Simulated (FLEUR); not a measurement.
# MnSe under changes of volume

One of the cells (24.642 Å³/atom); the others are scaled copies at fixed shape and fractional positions:

```xyz
2
Lattice="0.0000 2.9100 2.9100 2.9100 0.0000 2.9100 2.9100 2.9100 0.0000" Properties=species:S:1:pos:R:3 pbc="T T T"
Se    4.3650    4.3650    4.3650
Mn    0.0000    0.0000    0.0000
```

```yaml
Program: FLEUR MaX-R8.1 (later development tree)
Functional: PBE
Potentials_or_basis: all-electron
Basis: FLAPW
Kmax: 4.58 1/bohr
k_mesh: 8 × 8 × 8
Occupations: fermi-dirac, width 0.05 eV
Spin: collinear spin, ferromagnetic start
Starting_moments: "[0.0, 4.0] μB"
```

| volume (Å³/atom) | energy over the lowest point (meV/atom) | moment (μB per cell) |
| --- | --- | --- |
| 23.164 | ? | ? |
| 23.656 | 36.07 | 4.81 |
| 24.149 | 22.52 | 4.86 |
| 24.642 | 12.55 | 4.89 |
| 25.135 | 5.90 | 4.92 |
| 25.628 | 1.69 | 4.95 |
| 26.121 | 0.00 | 4.98 |

Task: What does the run at 23.164 Å³/atom give?

Result: Energy over the lowest point 52.72 meV/atom; moment 4.74 μB per cell.

Worked out: A Birch-Murnaghan fit of order 3 (a polynomial in V^(-2/3)) to the other rows has its minimum at 26.31 Å³/atom, just outside them, with B0 = V·E''(V) = 32 GPa (rough, since the energies scatter). It gives 53.81 meV/atom at 23.164 Å³/atom, against the run's 52.72. A parabola through the other rows of the moment, of slope 0.092 μB per Å³/atom there, extrapolates to 4.77 μB, against the run's 4.74.

Energies are extrapolated to zero smearing.

Caveats: a cell with one magnetic atom can't hold antiferromagnetic order, which such compounds often take.

Time and hardware: 7 timed runs behind this (PBE equation of state; inputs of 2 atoms) needed 4.3 to 5.1 min of wall time each (median 4.5 min), on one thread of Arm Neoverse V1. Launch command: `inpgen -f crystal.txt -profile fastHighL; fleur_MPI`. The hosts were shared with other jobs, which can slow a run.
